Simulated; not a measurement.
**Al2O3: projected density of states with PBE**

The system is Al2O3.

```
Al O
1.0
     4.43348   -2.86990    0.00000
     4.43348    2.86990    0.00000
    -2.18855    0.00000    4.65786
Al O
4 6
Direct
  0.74202 0.92725 0.41896
  0.25798 0.07275 0.58104
  0.92725 0.74202 0.91896
  0.07275 0.25798 0.08104
  0.39269 0.18062 0.35495
  0.95736 0.04264 0.25000
  0.81938 0.60731 0.14505
  0.60731 0.81938 0.64505
  0.04264 0.95736 0.75000
  0.18062 0.39269 0.85495
```

The cell comes from a database or a generator and needn't be the stable form of this composition.

| Property | Result |
| --- | --- |
| Program | unnamed code |
| Task | projected density of states |
| Functional | PBE |
| Potentials or basis | built-in PAW |
| Cutoff | 420 eV (not typed: the program's choice for these potentials) |
| k mesh | 6 × 6 × 6 |
| Occupations | fermi-dirac, width 0.05 eV |
| Spin | no spin polarisation |

```yaml
Pressure: 0.7 GPa
Largest_force: 0.048 eV/Å
Band_gap_on_the_k_mesh: 4.60 eV, direct
```

Forces on the atoms (eV/Å):
```
Al   0.008 -0.038  0.018
Al  -0.008  0.038 -0.018
Al   0.008  0.038  0.018
Al  -0.008 -0.038 -0.018
O    0.030 -0.032 -0.020
O    0.000 -0.008  0.000
O   -0.030 -0.032  0.020
O   -0.030  0.032  0.020
O    0.000  0.008  0.000
O    0.030  0.032 -0.020
```

Stress tensor (GPa, compression positive):
```
0.49 0.00 0.15
0.00 0.61 0.00
0.15 0.00 0.86
```

Levels at points of the mesh, in eV from the valence-band top:
```tsv
k point	band 20	band 21	band 22	band 23	band 24	band 25	band 26	band 27	band 28	band 29
(0.00, 0.00, 0.00)	-0.94	-0.62	-0.60	-0.09	0.00	4.60	8.39	9.30	9.39	9.62
(0.00, 0.00, -0.50)	-1.29	-0.48	-0.48	-0.37	-0.37	7.11	7.11	8.33	8.33	10.07
(0.00, -0.50, 0.00)	-1.13	-0.93	-0.71	-0.58	-0.31	6.61	7.66	8.72	8.76	9.49
(0.00, -0.50, -0.50)	-1.04	-0.94	-0.52	-0.29	-0.24	7.46	7.98	8.43	9.17	9.22
(-0.50, -0.50, 0.00)	-1.23	-0.99	-0.49	-0.31	-0.26	7.41	7.51	8.70	9.55	9.76
(-0.50, -0.50, -0.50)	-1.74	-0.76	-0.76	-0.60	-0.60	7.71	7.71	9.08	9.08	10.17
```

States per cell in windows of 0.5 eV (zero at the valence-band top; states under -8 eV left out):
```tsv
from (eV)	total	O 2p	Al 3p	Al 3s	O 2s
-8.0	0.00	0.00	0.00	0.00	0.00
-7.5	0.00	0.00	0.00	0.00	0.00
-7.0	0.00	0.00	0.00	0.00	0.00
-6.5	0.64	0.48	0.03	0.12	0.01
-6.0	2.19	1.64	0.12	0.37	0.05
-5.5	1.49	1.12	0.11	0.20	0.05
-5.0	2.26	1.71	0.31	0.15	0.07
-4.5	2.97	2.34	0.41	0.12	0.08
-4.0	2.13	1.69	0.29	0.07	0.06
-3.5	2.13	1.73	0.28	0.05	0.05
-3.0	3.13	2.66	0.32	0.05	0.06
-2.5	3.25	2.86	0.25	0.04	0.05
-2.0	3.85	3.52	0.21	0.04	0.03
-1.5	4.06	3.83	0.14	0.02	0.02
-1.0	4.66	4.44	0.12	0.02	0.03
-0.5	3.24	3.12	0.05	0.01	0.01
0.0	0.00	0.00	0.00	0.00	0.00
0.5	0.00	0.00	0.00	0.00	0.00
1.0	0.00	0.00	0.00	0.00	0.00
1.5	0.00	0.00	0.00	0.00	0.00
2.0	0.00	0.00	0.00	0.00	0.00
2.5	0.00	0.00	0.00	0.00	0.00
3.0	0.00	0.00	0.00	0.00	0.00
3.5	0.00	0.00	0.00	0.00	0.00
4.0	0.00	0.00	0.00	0.00	0.00
4.5	0.04	0.00	0.00	0.02	0.01
5.0	0.13	0.01	0.03	0.05	0.04
5.5	0.22	0.02	0.06	0.07	0.06
6.0	0.35	0.04	0.12	0.09	0.09
6.5	0.54	0.07	0.21	0.11	0.12
7.0	0.60	0.09	0.25	0.10	0.12
7.5	0.81	0.13	0.41	0.08	0.14
```

Wall time 18 s on 4 threads of Arm Neoverse V2 (shared host), peak memory 0.76 GiB.

Caveat: the pressure holds a Pulay correction of +0.6 GPa for the finite cutoff. Expect the measured gap to be larger: semilocal functionals such as PBE lack the derivative discontinuity.
